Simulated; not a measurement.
## Varying the input for Na

All trials start from this input:

```yaml
crystal:
  lattice:
    - [3.1966520447, -1.8565520294, 0.0]
    - [3.1966520447, 1.8565520294, 0.0]
    - [-2.1744518352, 0.0, 9.3648511597]
  atoms:
    - { symbol: Na, position: [0.0, 0.0, 0.0] }
    - { symbol: Na, position: [0.222415, 0.222415, 0.666676] }
    - { symbol: Na, position: [0.777585, 0.777585, 0.333324] }
basis:
  ecutwfc: 420
kpoints:
  mp_grid: { grid: [4, 4, 2] }
hamiltonian:
  xc: pbe
scf:
  occupations: { method: gaussian, width: 0.1 }
output:
  forces: true
  stress: true
  eigenvalues: true
```

Command:

```bash
dft run input.yaml --threads 1 --pin off --max-ram 1331MiB --backend cpu --events-out ev --progress --plain --runs-dir out
```

The run converges in 6 SCF iterations on 14 irreducible k-points: pressure 0.07 GPa, largest force 0.002 eV/Å, no gap.

These settings were drawn at random to show what each does; none of the numbers is a converged property of the crystal. Each trial's input is given as a difference from the reference's; energies are extrapolated to zero smearing where there is one, and pressure is positive in compression. Charged cells sit in a uniform background, and their pressures hang on that convention.

Trial 1:

```diff
 scf:
-  occupations: { method: gaussian, width: 0.1 }
+  occupations: { method: cold, width: "0.02 Ry" }
 output:
+  dos: { projected: true }
+  efg: {}
```

The run converges in 6 SCF iterations on 14 irreducible k-points: energy 0.21 meV per atom above the reference, pressure 0.06 GPa, no gap.

Trial 2:

```diff
 kpoints:
-  mp_grid: { grid: [4, 4, 2] }
+  mp_grid: { grid: [2, 2, 1], shift: [0.25, 0.25, 0.25] }
```

The run converges in 6 SCF iterations on 3 irreducible k-points: energy 127 meV per atom above the reference, pressure 0.37 GPa, largest force 0.002 eV/Å, no gap.

Trial 3 (atoms moved):

```diff
 crystal:
   atoms:
-    - { symbol: Na, position: [0.0, 0.0, 0.0] }
-    - { symbol: Na, position: [0.222415, 0.222415, 0.666676] }
-    - { symbol: Na, position: [0.777585, 0.777585, 0.333324] }
+    - { symbol: Na, position: [0.0147210639, 0.0061245108, 0.001075111] }
+    - { symbol: Na, position: [0.2149098788, 0.2289339024, 0.6622938563] }
+    - { symbol: Na, position: [0.7661741699, 0.7766162786, 0.3323388356] }
 kpoints:
-  mp_grid: { grid: [4, 4, 2] }
+  mp_grid: { grid: [1, 1, 1] }
 scf:
-  occupations: { method: gaussian, width: 0.1 }
+  occupations: { method: cold, width: 0.093 }
+  convergence: { dr2_threshold: "1e-13 eV" }
```

The run converges in 12 SCF iterations on 1 irreducible k-point: energy 1.40 eV per atom below the reference, pressure -3.29 GPa, largest force 0.009 eV/Å, no gap.

Trial 4:

```diff
 basis:
-  ecutwfc: 420
+  ecutwfc: "21 Ha"
 hamiltonian:
-  xc: pbe
+  xc: lda
 scf:
+  lower_state_search: "off"
 output:
-  eigenvalues: true
+  eigenvalues: false
```

The run converges in 7 SCF iterations on 14 irreducible k-points: pressure -0.71 GPa.

Trial 5:

```diff
 basis:
-  ecutwfc: 420
+  ecutwfc: 280
 kpoints:
+  band_path: { path: [VBM, CBM], npoints: 5 }
 scf:
-  occupations: { method: gaussian, width: 0.1 }
+  occupations: { method: cold, width: 0.11 }
+  mixing: { globalisation: backtrack }
+  max_iter: 88
```

The run converges in 6 SCF iterations on 14 irreducible k-points: energy 121 meV per atom above the reference, pressure 0.04 GPa, largest force 0.002 eV/Å, no gap. It warns that the cutoff lies under the recommended one, 420 eV for these potentials.

Trial 6:

```diff
+total_charge: 30
-basis:
-  ecutwfc: 420
+basis: {}
 kpoints:
-  mp_grid: { grid: [4, 4, 2] }
+  mp_grid: { kspacing: 1.2 }
 hamiltonian:
+  pseudopotentials: { kind: nc }
 scf:
-  occupations: { method: gaussian, width: 0.1 }
+  occupations: { method: tetrahedron_uncorrected }
+  mixing: { algorithm: msr1, ndim: 1, preconditioner: none }
+  max_iter: 30
+  convergence: { dr2_threshold: "1e-5 eV" }
```

The program refuses the input:

```text
Error: inconsistent input (total_charge): 30 leaves -3.000 electrons of the 27 valence electrons — a charged cell must keep at least one electron
```

Trial 7 (volume scaled):

```diff
 crystal:
   lattice:
-    - [3.1966520447, -1.8565520294, 0.0]
-    - [3.1966520447, 1.8565520294, 0.0]
-    - [-2.1744518352, 0.0, 9.3648511597]
+    - [3.0457954607, -1.768937521, 0.0]
+    - [3.0457954607, 1.768937521, 0.0]
+    - [-2.0718349812, 0.0, 8.9229045742]
 kpoints:
-  mp_grid: { grid: [4, 4, 2] }
+  mp_grid: { grid: [1, 1, 2], shift: [0.25, 0.25, 0.25] }
 hamiltonian:
-  xc: pbe
+  xc: rpbe
 scf:
-  occupations: { method: gaussian, width: 0.1 }
+  occupations: { method: methfessel_paxton }
+  algorithm: direct_min
+  max_iter: 54
```

The run converges in 7 SCF iterations on 2 irreducible k-points: pressure 0.21 GPa, no gap.

Trial 8:

```diff
 kpoints:
-  mp_grid: { grid: [4, 4, 2] }
+  mp_grid: { kspacing: 1.3 }
 hamiltonian:
+  dispersion: d3bjatm
 scf:
+  mixing: { algorithm: msr1, preconditioner: local_kerker }
+  initial_density: { chi_scale: 0, normalization: atom }
+  max_iter: 95
```

The run converges in 7 SCF iterations on 3 irreducible k-points: pressure 0.32 GPa, largest force 0.009 eV/Å, no gap.

Trial 9:

```diff
 basis:
-  ecutwfc: 420
+  ecutwfc: 350
 kpoints:
-  mp_grid: { grid: [4, 4, 2] }
+  mp_grid: { grid: [2, 2, 1] }
 scf:
-  occupations: { method: gaussian, width: 0.1 }
+  occupations: { method: gaussian, width: 0.0031 }
+  lower_state_search: "off"
+  n_extra_bands: 12
+  max_iter: 30
+  convergence: { dr2_threshold: "1e-10 eV" }
+relax:
+  adjacent_minimum: "off"
+  f_tol: 0.02
+elastic: {}
```

The program refuses the input:

```text
Error: YAML parse error: relax, elastic: an input makes one kind of run: give each of these sections an input of its own (the manual's quickstart, § A run on a saved structure, says how one follows another)
```

Next try, with these keys changed back:

```diff
-relax:
-  adjacent_minimum: "off"
-  f_tol: 0.02
-elastic: {}
```

The run converges in 9 SCF iterations on 3 irreducible k-points: energy 398 meV per atom above the reference, pressure 0.94 GPa, largest force 0.010 eV/Å, no gap. It warns that the cutoff lies under the recommended one, 420 eV for these potentials.

Trial 10:

```diff
 crystal:
   lattice:
-    - [3.1966520447, -1.8565520294, 0.0]
-    - [3.1966520447, 1.8565520294, 0.0]
-    - [-2.1744518352, 0.0, 9.3648511597]
+    - [3.0340127686, -1.7620943675, 0.0]
+    - [3.0340127686, 1.7620943675, 0.0]
+    - [-2.0638200656, 0.0, 8.8883862231]
 kpoints:
-  mp_grid: { grid: [4, 4, 2] }
+  mp_grid: { kspacing: 0.82 }
 hamiltonian:
+  dispersion: rvv10
 scf:
-  occupations: { method: gaussian, width: 0.1 }
+  occupations: { method: methfessel_paxton, width: 0.013 }
+  max_iter: 100
```

The program refuses the input:

```text
Error: inconsistent input (hamiltonian.dispersion, hamiltonian.xc): `dispersion: rvv10` has no transferable b for PBE exchange — Sabatini et al. (2013) fitted b=6.3 to rPW86, and the PBE refits of Peng & Perdew (2017) are task-dependent (b=6.6 S22 / b=10.0 layered). Use `xc: {exchange: rpw86 …
```

Next try, with these keys changed back:

```diff
 hamiltonian:
-  dispersion: rvv10
```

The run converges in 6 SCF iterations on 4 irreducible k-points: energy 32.6 meV per atom below the reference, pressure 1.55 GPa, largest force 0.002 eV/Å, no gap.

Trial 11:

```diff
 basis:
-  ecutwfc: 420
+  ecutwfc: 370
```

The run converges in 6 SCF iterations on 14 irreducible k-points: energy 0.51 meV per atom above the reference, pressure 0.07 GPa, largest force 0.002 eV/Å, no gap. It warns that the cutoff lies under the recommended one, 420 eV for these potentials.

Trial 12:

```diff
 basis:
+  ecutrho_ratio: 5
+  xc_grid: 1
 scf:
+  n_extra_bands: 8
+  max_iter: 30
+  convergence: { dr2_threshold: "1e-5 eV" }
```

The run converges in 6 SCF iterations on 14 irreducible k-points: the reference's energy to 0.01 meV per atom, pressure 0.07 GPa, largest force 0.002 eV/Å, no gap. It warns that the SCF threshold is loose for the forces; that the SCF threshold is loose for the stress.

Wall times with 3 atoms in the input, where recorded: PBE+D3(BJ)+ATM single point, 1.4 s; PBE single point (9 runs), 1.2 to 31 s each; RPBE single point, 2.9 s; LDA single point, 3.7 s. They ran on one thread (processor not recorded). The times give a sense of scale, and aren't a controlled comparison. The program was a development build.
